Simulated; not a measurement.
**From the elastic tensor of SrMg$_{2}$Sb$_{2}$ to moduli and sound speeds**

Method: DFT LDA, scalar-relativistic, plane waves, PAW. Cutoff 420 eV, 9×9×4 k-points (Γ-centred), fixed occupations. No spin polarisation.

Symmetry: P-3m1, No. 164, trigonal system. Conventional cell: a = 4.643 Å, b = 4.643 Å, c = 7.650 Å, α = 90.00°, β = 90.00°, γ = 120.00°. Around Sr (site symmetry -3m) lie 6 Sb at 3.31 Å. Mg (site symmetry 3m) has 4 Sb at 2.83 to 2.87 Å as nearest neighbours. Around Sb (site symmetry 3m) lie 4 Mg at 2.83 to 2.87 Å.

Relaxed-ion constants (GPa, on the Cartesian axes of the calculation):
C11 = 85.7, C12 = 27.8, C13 = 24.6, C14 = -6.8, C22 = 85.7, C23 = 24.6, C24 = 6.8, C33 = 72.7, C44 = 32.2, C55 = 32.2, C56 = -6.8, C66 = 28.9 GPa; the others vanish.

Density 4.416 g/cm³; 5 atoms in 142.81 Å³.

The values that follow are for a polycrystal of randomly turned grains, by Hill's mean where one number stands.

With S = C⁻¹: B_V = (C11+C22+C33+2(C12+C13+C23))/9, G_V = (C11+C22+C33−C12−C13−C23+3(C44+C55+C66))/15, 1/B_R = S11+S22+S33+2(S12+S13+S23), 15/G_R = 4(S11+S22+S33−S12−S13−S23)+3(S44+S55+S66); Hill is their mean. Then v_l = √((B+4G/3)/ρ), v_t = √(G/ρ), v_m = [(2/v_t³+1/v_l³)/3]^(−1/3) and Θ = (ħ/k_B)·v_m·(6π²n/V)^(1/3) for n atoms in the volume V; E = 9BG/(3B+G), ν = (3B−2G)/(2(3B+G)) and A^U = 5G_V/G_R + B_V/B_R − 6.

* Bulk modulus, Voigt / Reuss / Hill: 44.2 / 43.9 / 44.1 GPa
* Shear modulus, Voigt / Reuss / Hill: 29.8 / 28.4 / 29.1 GPa
* Young's modulus: 72 GPa
* Poisson ratio: 0.229
* Pugh ratio B/G: 1.51
* Universal anisotropy index: 0.25
* Longitudinal and transverse sound speeds: 4332 and 2568 m/s
* Debye temperature from the mean sound speed: 277 K

Cost: the LDA elastic-constant run behind this (5 atoms in its input) took 3.2 min on 2 threads (processor not recorded). The program was a development build.
